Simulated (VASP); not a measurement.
The system is InTe.

```
In Te
1.0
    -4.30882    4.30882    3.60054
     4.30882   -4.30882    3.60054
     4.30882    4.30882   -3.60054
In Te
4 4
Direct
  0.75000 0.75000 0.00000
  0.25000 0.25000 0.00000
  0.25000 0.75000 0.50000
  0.75000 0.25000 0.50000
  0.67918 0.17918 0.85835
  0.17918 0.32082 0.50000
  0.82082 0.67918 0.50000
  0.32082 0.82082 0.14165
```

The cell is a database's computed one.

* Program: VASP 6.6.1
* Task: relaxation of cell and atoms
* Functional: PBE
* Dispersion: D3(BJ)
* Potentials or basis: VASP PAW PBE potentials, release 64 (In_d, Te)
* Cutoff: 600 eV
* k mesh: 6 × 6 × 6
* Occupations: fermi-dirac, width 0.05 eV
* Spin: no spin polarisation

At the start: pressure 1.3 GPa; volume 33.42 Å³/atom.

How do energy, volume and symmetry change on relaxing?

Over 11 steps the energy falls by 4.0 meV/atom and the volume is 34.00 Å³/atom (+1.7 %); space group I4/mcm (No. 140, to 0.05 Å).

Step by step:
| step | energy change (eV) | largest force (eV/Å) | pressure (GPa) | volume (Å³) |
| --- | --- | --- | --- | --- |
| 1 | 0.0000 | 0.1306 | 1.28 | 267.39 |
| 2 | 0.0009 | 0.0806 | -1.71 | 277.81 |
| 3 | -0.0285 | 0.0025 | 0.02 | 272.79 |
| 4 | -0.0284 | 0.0055 | -0.17 | 273.01 |
| 5 | -0.0297 | 0.0132 | 0.23 | 271.71 |
| 6 | -0.0297 | 0.0111 | 0.18 | 271.86 |
| 7 | -0.0310 | 0.0114 | 0.11 | 271.94 |
| 8 | -0.0317 | 0.0113 | 0.01 | 272.05 |
| 9 | -0.0317 | 0.0107 | -0.02 | 272.06 |
| 10 | -0.0317 | 0.0108 | -0.02 | 272.06 |
| 11 | -0.0317 | 0.0095 | 0.01 | 271.97 |

Final structure:
```
In Te
1.0
    -4.30840    4.30840    3.66289
     4.30840   -4.30840    3.66289
     4.30840    4.30840   -3.66289
In Te
4 4
Direct
  0.75000 0.75000 0.00000
  0.25000 0.25000 0.00000
  0.25000 0.75000 0.50000
  0.75000 0.25000 0.50000
  0.67950 0.17950 0.85900
  0.17950 0.32050 0.50000
  0.82050 0.67950 0.50000
  0.32050 0.82050 0.14100
```

Cost: the PBE+D3(BJ) cell relaxation behind this (8 atoms in its input) took 13 min of wall time on 4 MPI ranks of AMD EPYC 9R45 (Zen 5). Launch command: `mpirun -np 4 vasp_std > vasp.out`. The host was shared with other jobs, which can slow a run.
